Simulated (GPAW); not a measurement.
# Ti3AlC (Pm-3m) in GPAW: a series of runs, part 2 of 2

GPAW 26.7.0.

### Step 3. Relaxation of cell and atoms, PBE+D3(BJ)

File run.py:

```python
from ase import Atoms
from ase.calculators.mixing import SumCalculator
from ase.filters import FrechetCellFilter
from ase.io import write
from ase.optimize import BFGS
from dftd3.ase import DFTD3
from gpaw import GPAW, PW

atoms = Atoms(['Ti', 'Ti', 'Ti', 'Al', 'C'],
              cell=[[4.16993733, 0.0, 0.0],
                    [0.0, 4.16993733, 0.0],
                    [0.0, 0.0, 4.16993733]],
              scaled_positions=[[0.0, 0.5, 0.5],
                                [0.5, 0.0, 0.5],
                                [0.5, 0.5, 0.0],
                                [0.0, 0.0, 0.0],
                                [0.5, 0.5, 0.5]],
              pbc=True)

calc = GPAW(mode=PW(800),
            xc='PBE',
            kpts={'size': (5, 5, 5), 'gamma': True},
            occupations={'name': 'fermi-dirac', 'width': 0.05},
            nbands=41,
            convergence={'density': 1e-05, 'forces': 0.0001},
            maxiter=150,
            txt='gpaw.txt')
atoms.calc = SumCalculator([calc, DFTD3(method='pbe', damping='d3bj')])
opt = BFGS(FrechetCellFilter(atoms), trajectory='relax.traj', logfile='-')
done = opt.run(fmax=0.02, steps=60)
calc.write('gs.gpw')
write('result.traj', atoms)
print('Converged:', done)
print('Cell:', atoms.cell.cellpar().round(4))
print('Volume:', round(atoms.get_volume(), 4))
print(atoms.get_scaled_positions().round(5))
```

Potentials or basis: GPAW PAW data sets (gpaw-data 1.2.1), pw.

Run with:

```bash
OMP_NUM_THREADS=1 python run.py
```

gpaw.txt:

```text
__  _  _
 | _ |_)|_||  |
 |__||  | ||/\| - 26.7.0

Input parameters:
  mode=PW(ecut=800.0),
  convergence={'density': 1e-05, 'forces': 0.0001},
  kpts=MonkhorstPack(size=(5, 5, 5), gamma=True),
  maxiter=150,
  nbands=41,
  occupations=Occupations(name='fermi-dirac', width=0.05),
  xc=XC(name='PBE')

Diagonalizing LCAO Hamiltonian
Converting LCAO to pw mode
    .---------.
   /|         |
  / |         |
 *  |         |
 | Ti  C      |
 |  .---------.
 | /  Tii    /
 |/         /
 Al--------*

Atoms  # Å, Bohr magnetons
|   | symbol |        x |        y |        z |    initial magnetic moments |
|---|--------|----------|----------|----------|-----------------------------|
| 0 |     Ti | 0.000000 | 2.084969 | 2.084969 | ( 0.0000,  0.0000,  0.0000) |
| 1 |     Ti | 2.084969 | 0.000000 | 2.084969 | ( 0.0000,  0.0000,  0.0000) |
| 2 |     Ti | 2.084969 | 2.084969 | 0.000000 | ( 0.0000,  0.0000,  0.0000) |
| 3 |     Al | 0.000000 | 0.000000 | 0.000000 | ( 0.0000,  0.0000,  0.0000) |
| 4 |      C | 2.084969 | 2.084969 | 2.084969 | ( 0.0000,  0.0000,  0.0000) |

Unit cell  # Å
| periodic |        x |        y |        z |  lengths |    angles |
|----------|----------|----------|----------|----------|-----------|
|      yes | 4.169937 | 0.000000 | 0.000000 | 4.169937 | 90.000000 |
|      yes | 0.000000 | 4.169937 | 0.000000 | 4.169937 | 90.000000 |
|      yes | 0.000000 | 0.000000 | 4.169937 | 4.169937 | 90.000000 |

Number of symmetries: 48
Symmetry operations  # r_c * U_cc + t_c -> r_c
|    | kind |            matrix            |
|----|------|------------------------------|
|  0 |  E   |  1, 0, 0,  0, 1, 0,  0, 0, 1 |
|  1 |  σ   |  1, 0, 0,  0, 1, 0,  0, 0,-1 |
|  2 |  σ   |  1, 0, 0,  0, 0, 1,  0, 1, 0 |
|  3 |  C4  |  1, 0, 0,  0, 0, 1,  0,-1, 0 |
|  4 |  C4  |  1, 0, 0,  0, 0,-1,  0, 1, 0 |
|  5 |  σ   |  1, 0, 0,  0, 0,-1,  0,-1, 0 |
|  6 |  σ   |  1, 0, 0,  0,-1, 0,  0, 0, 1 |
|  7 |  C2  |  1, 0, 0,  0,-1, 0,  0, 0,-1 |
|  8 |  σ   |  0, 1, 0,  1, 0, 0,  0, 0, 1 |
[... 256 lines left out ...]
Stress tensor  # eV/Ang^3
[... 29 lines left out ...]
| 4 |      C |  2.082745 |  2.082745 |  2.082745 | ( 0.0000,  0.0000,  0.0000) |

Unit cell  # Å
| periodic |         x |         y |         z |  lengths |    angles |
|----------|-----------|-----------|-----------|----------|-----------|
|      yes |  4.165490 |  0.000000 | -0.000000 | 4.165490 | 90.000000 |
|      yes |  0.000000 |  4.165490 | -0.000000 | 4.165490 | 90.000000 |
|      yes | -0.000000 | -0.000000 |  4.165490 | 4.165490 | 90.000000 |

Number of symmetries: 48
Symmetry operations  # r_c * U_cc + t_c -> r_c
|    | kind |            matrix            |
|----|------|------------------------------|
|  0 |  E   |  1, 0, 0,  0, 1, 0,  0, 0, 1 |
|  1 |  σ   |  1, 0, 0,  0, 1, 0,  0, 0,-1 |
|  2 |  σ   |  1, 0, 0,  0, 0, 1,  0, 1, 0 |
|  3 |  C4  |  1, 0, 0,  0, 0, 1,  0,-1, 0 |
|  4 |  C4  |  1, 0, 0,  0, 0,-1,  0, 1, 0 |
|  5 |  σ   |  1, 0, 0,  0, 0,-1,  0,-1, 0 |
|  6 |  σ   |  1, 0, 0,  0,-1, 0,  0, 0, 1 |
|  7 |  C2  |  1, 0, 0,  0,-1, 0,  0, 0,-1 |
|  8 |  σ   |  0, 1, 0,  1, 0, 0,  0, 0, 1 |
[... 253 lines left out ...]
Stress tensor  # eV/Ang^3
|         x |         y |         z |
|-----------|-----------|-----------|
| -0.011299 |  0.000000 |  0.000000 |
|  0.000000 | -0.011299 |  0.000000 |
|  0.000000 |  0.000000 | -0.011299 |

Forces  # eV/Ang
|        x |        y |       z |
|----------|----------|---------|
|  0.00000 |  0.00000 | 0.00000 |  # Ti   0
|  0.00000 | -0.00000 | 0.00000 |  # Ti   1
|  0.00000 |  0.00000 | 0.00000 |  # Ti   2
|  0.00000 | -0.00000 | 0.00000 |  # Al   3
| -0.00000 | -0.00000 | 0.00000 |  # C    4

Interpolating wave functions to new cell

         Ti   C
            Ti
              Ti
       Al

Atoms  # Å, Bohr magnetons
|   | symbol |        x |         y |         z |    initial magnetic moments |
|---|--------|----------|-----------|-----------|-----------------------------|
| 0 |     Ti | 0.000000 |  2.066273 |  2.066273 | ( 0.0000,  0.0000,  0.0000) |
| 1 |     Ti | 2.066273 | -0.000000 |  2.066273 | ( 0.0000,  0.0000,  0.0000) |
| 2 |     Ti | 2.066273 |  2.066273 | -0.000000 | ( 0.0000,  0.0000,  0.0000) |
| 3 |     Al | 0.000000 | -0.000000 | -0.000000 | ( 0.0000,  0.0000,  0.0000) |
| 4 |      C | 2.066273 |  2.066273 |  2.066273 | ( 0.0000,  0.0000,  0.0000) |

Unit cell  # Å
| periodic |         x |         y |         z |  lengths |    angles |
|----------|-----------|-----------|-----------|----------|-----------|
|      yes |  4.132546 |  0.000000 | -0.000000 | 4.132546 | 90.000000 |
|      yes |  0.000000 |  4.132546 | -0.000000 | 4.132546 | 90.000000 |
|      yes | -0.000000 | -0.000000 |  4.132546 | 4.132546 | 90.000000 |

Number of symmetries: 48
Symmetry operations  # r_c * U_cc + t_c -> r_c
|    | kind |            matrix            |
|----|------|------------------------------|
|  0 |  E   |  1, 0, 0,  0, 1, 0,  0, 0, 1 |
|  1 |  σ   |  1, 0, 0,  0, 1, 0,  0, 0,-1 |
|  2 |  σ   |  1, 0, 0,  0, 0, 1,  0, 1, 0 |
|  3 |  C4  |  1, 0, 0,  0, 0, 1,  0,-1, 0 |
|  4 |  C4  |  1, 0, 0,  0, 0,-1,  0, 1, 0 |
|  5 |  σ   |  1, 0, 0,  0, 0,-1,  0,-1, 0 |
|  6 |  σ   |  1, 0, 0,  0,-1, 0,  0, 0, 1 |
|  7 |  C2  |  1, 0, 0,  0,-1, 0,  0, 0,-1 |
|  8 |  σ   |  0, 1, 0,  1, 0, 0,  0, 0, 1 |
[... 255 lines left out ...]
Stress tensor  # eV/Ang^3
|         x |         y |         z |
|-----------|-----------|-----------|
| -0.036455 | -0.000000 |  0.000000 |
| -0.000000 | -0.036455 | -0.000000 |
|  0.000000 | -0.000000 | -0.036455 |

Forces  # eV/Ang
|        x |       y |        z |
|----------|---------|----------|
|  0.00000 | 0.00000 | -0.00000 |  # Ti   0
|  0.00000 | 0.00000 |  0.00000 |  # Ti   1
|  0.00000 | 0.00000 |  0.00000 |  # Ti   2
| -0.00000 | 0.00000 | -0.00000 |  # Al   3
|  0.00000 | 0.00000 |  0.00000 |  # C    4

# Writing to gs.gpw (mode='')
```

stdout:

```text
Step          Energy          fmax
BFGS:    0      -38.404254        0.373462
BFGS:    1      -38.409483        0.329220
BFGS:    2      -38.425428        0.009214
Converged: True
Cell: [ 4.1325  4.1325  4.1325 90.     90.     90.    ]
Volume: 70.5754
[[0.  0.5 0.5]
 [0.5 0.  0.5]
 [0.5 0.5 0. ]
 [0.  0.  0. ]
 [0.5 0.5 0.5]]
```

Run time: 74 s. Hardware: 1 thread of Arm Neoverse V2, shared host; peak memory 0.25 GiB.

Results:

```
Free energy                            : -38.4393 eV
Relaxed volume                         : 14.12 Å³/atom
Relaxed cell                           : a = 4.133 Å, b = 4.133 Å, c = 4.133 Å, α = 90.00°, β = 90.00°, γ = 90.00°
Space group after relaxing (to 0.05 Å) : Pm-3m (No. 221)
Energy gained by relaxing              : 4.2 meV/atom
Ionic steps                            : 3
Pressure after relaxing                : 0.1 GPa
Band gap on the k mesh                 : none (metal or under the smearing width)
Dispersion energy per atom             : -0.482 eV
```

The path:
| step | energy change (eV) | largest force (eV/Å) | pressure (GPa) | volume (Å³) |
| --- | --- | --- | --- | --- |
| 1 | 0.0000 | 0.0000 | -4.13 | 72.51 |
| 2 | -0.0052 | 0.0000 | -3.65 | 72.28 |
| 3 | -0.0212 | 0.0000 | 0.10 | 70.58 |

Final structure:
```cif
data_structure
_symmetry_space_group_name_H-M 'P 1'
_symmetry_Int_Tables_number 1
_cell_length_a 4.1325
_cell_length_b 4.1325
_cell_length_c 4.1325
_cell_angle_alpha 90.000
_cell_angle_beta 90.000
_cell_angle_gamma 90.000
_cell_volume 70.58
loop_
_atom_site_label
_atom_site_type_symbol
_atom_site_fract_x
_atom_site_fract_y
_atom_site_fract_z
_atom_site_occupancy
Ti1 Ti 0.00000 0.50000 0.50000 1
Ti2 Ti 0.50000 0.00000 0.50000 1
Ti3 Ti 0.50000 0.50000 0.00000 1
Al1 Al 0.00000 0.00000 0.00000 1
C1 C 0.50000 0.50000 0.50000 1
```

Caveat: the real-space grid changes only in steps as the cell moves; pairwise dispersion overbinds metals, which lowers pressure and volume.

### Step 4. Relaxation of cell and atoms, PBE+D4

File run.py:

```python
from ase.calculators.mixing import SumCalculator
from ase.filters import FrechetCellFilter
from ase.io import read, write
from ase.optimize import BFGS
from dftd4.ase import DFTD4
from gpaw import GPAW, PW

atoms = read('Ti3AlC.xyz')

calc = GPAW(mode=PW(800),
            xc='PBE',
            kpts={'size': (5, 5, 5), 'gamma': True},
            occupations={'name': 'fermi-dirac', 'width': 0.05},
            nbands=41,
            convergence={'density': 1e-05, 'forces': 0.0001},
            maxiter=150,
            txt='gpaw.txt')
atoms.calc = SumCalculator([calc, DFTD4(method='pbe')])
opt = BFGS(FrechetCellFilter(atoms), trajectory='relax.traj', logfile='-')
done = opt.run(fmax=0.02, steps=60)
calc.write('gs.gpw')
write('result.traj', atoms)
print('Converged:', done)
print('Cell:', atoms.cell.cellpar().round(4))
print('Volume:', round(atoms.get_volume(), 4))
print(atoms.get_scaled_positions().round(5))
```

File Ti3AlC.xyz:

```xyz
5
Lattice="4.1699373300 0.0000000000 0.0000000000 0.0000000000 4.1699373300 0.0000000000 0.0000000000 0.0000000000 4.1699373300" Properties=species:S:1:pos:R:3 pbc="T T T"
Ti     0.0000000000      2.0849686650      2.0849686650
Ti     2.0849686650      0.0000000000      2.0849686650
Ti     2.0849686650      2.0849686650      0.0000000000
Al     0.0000000000      0.0000000000      0.0000000000
C      2.0849686650      2.0849686650      2.0849686650
```

Run with:

```bash
OMP_NUM_THREADS=1 python run.py
```

Wall time 75 s (1 thread of Arm Neoverse V2, shared host); peak memory 0.27 GiB.

Results (log left out):

```yaml
Free_energy: -37.3288 eV
Relaxed_volume: 14.35 Å³/atom
Relaxed_cell: a = 4.156 Å, b = 4.156 Å, c = 4.156 Å, α = 90.00°, β = 90.00°, γ = 90.00°
Space_group_after_relaxing_to_0.05_Å: Pm-3m (No. 221)
Energy_gained_by_relaxing: 0.5 meV/atom
Ionic_steps: 3
Pressure_after_relaxing: 0.0 GPa
Band_gap_on_the_k_mesh: none (metal or under the smearing width)
Dispersion_energy_per_atom: -0.253 eV
```

Step by step:
| step | energy change (eV) | largest force (eV/Å) | pressure (GPa) | volume (Å³) |
| --- | --- | --- | --- | --- |
| 1 | 0.0000 | 0.0000 | -1.62 | 72.51 |
| 2 | -0.0008 | 0.0000 | -1.42 | 72.42 |
| 3 | -0.0024 | 0.0000 | 0.01 | 71.76 |

Final structure:
```
Ti Al C
1.0
     4.15556    0.00000    0.00000
     0.00000    4.15556    0.00000
     0.00000    0.00000    4.15556
Ti Al C
3 1 1
Direct
  0.00000 0.50000 0.50000
  0.50000 0.00000 0.50000
  0.50000 0.50000 0.00000
  0.00000 0.00000 0.00000
  0.50000 0.50000 0.50000
```

Levels at points of the mesh, in eV from the Fermi level:
```csv
k point,band 19,band 20,band 21,band 22,band 23,band 24,band 25,band 26
"(0.00, 0.00, 0.00)",-1.86,-1.57,-1.57,-1.57,1.35,1.35,1.35,2.12
```

Caveat: the real-space grid changes only in steps as the cell moves; pairwise dispersion overbinds metals, which lowers pressure and volume.

### Step 5. Overview

| level | gap on the mesh (eV) | pressure (GPa) | relaxed volume (Å³/atom) |
| --- | --- | --- | --- |
| PBE | none | 0.0 | 14.62 |
| PBE+D3(BJ) | none | 0.1 | 14.12 |
| PBE+D4 | none | 0.0 | 14.35 |

Alike in all rows: task relaxation of cell and atoms; potentials or basis GPAW PAW data sets (gpaw-data 1.2.1), pw; no spin polarisation; cell relaxed; k mesh 5 × 5 × 5; cutoff (eV) 800; smearing fermi-dirac 0.05 eV.

Caveats: the real-space grid changes only in steps as the cell moves; pairwise dispersion overbinds metals, which lowers pressure and volume (some runs).

Absolute energies hang on the potentials; compare differences alone.
